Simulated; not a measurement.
**Field gradients against strain in Li2Se**

```yaml
crystal:
  lattice:
    - [0.00000, 3.00250, 3.00250]
    - [3.00250, 0.00000, 3.00250]
    - [3.00250, 3.00250, 0.00000]
  atoms:
    - { symbol: Li, position: [0.25000, 0.25000, 0.25000] }
    - { symbol: Li, position: [0.75000, 0.75000, 0.75000] }
    - { symbol: Se, position: [0.00000, 0.00000, 0.00000] }
```

Atom numbers follow the list: Li1, Li2, Se3.

The geometry is COD entry 1011373, unchecked; take it as a test cell.

Theory: DFT, LDA, all-electron PAW with datasets made for the crystal, scalar-relativistic.

Sampling and basis: a Γ-centred 9×9×9 k mesh, Fermi–Dirac smearing of 0.03 eV, cutoff 160 eV (chosen by the program for this cell), no spin polarisation.

The strain is applied along the Cartesian axes of the cell as listed (the other components stay zero). Fractional coordinates are held (clamped ions).

The columns are Cartesian components of the electric field gradient at the nuclei, in 10²¹ V/m².

Only quantities that a quadratic follows smoothly over the whole series are listed; rougher ones are left out.

| εzz | Vzz at Se3 |
| --- | --- |
| -0.0200 | -0.65 |
| 0.0000 | 0.00 |
| 0.0100 | 0.34 |
| 0.0200 | 0.69 |

(1) Fit the series and give the gradient–strain slopes.

(2) One run, at εzz = -0.0100, is withheld. Predict its row.

Answers

(1) Least-squares fits y = p0 + p1 x + p2 x² to the rows give Vzz at Se3: p1 = 33.5, p2 = 50. The slopes p1 are in 10²¹ V/m² per unit strain, for clamped ions.

(2) The fits give -0.33; the run gave -0.33.

Cost: 5 timed runs behind this (inputs of 3 atoms) took 3.7 to 5 s of wall time each (median 4.7 s), on one thread of Arm Neoverse V2. Launch command: `dft run input.yaml --threads 1 --pin off --max-ram 4096MiB --backend cpu --events-out ev --progress --plain --runs-dir out`. The hosts were shared, and the program was a development build.
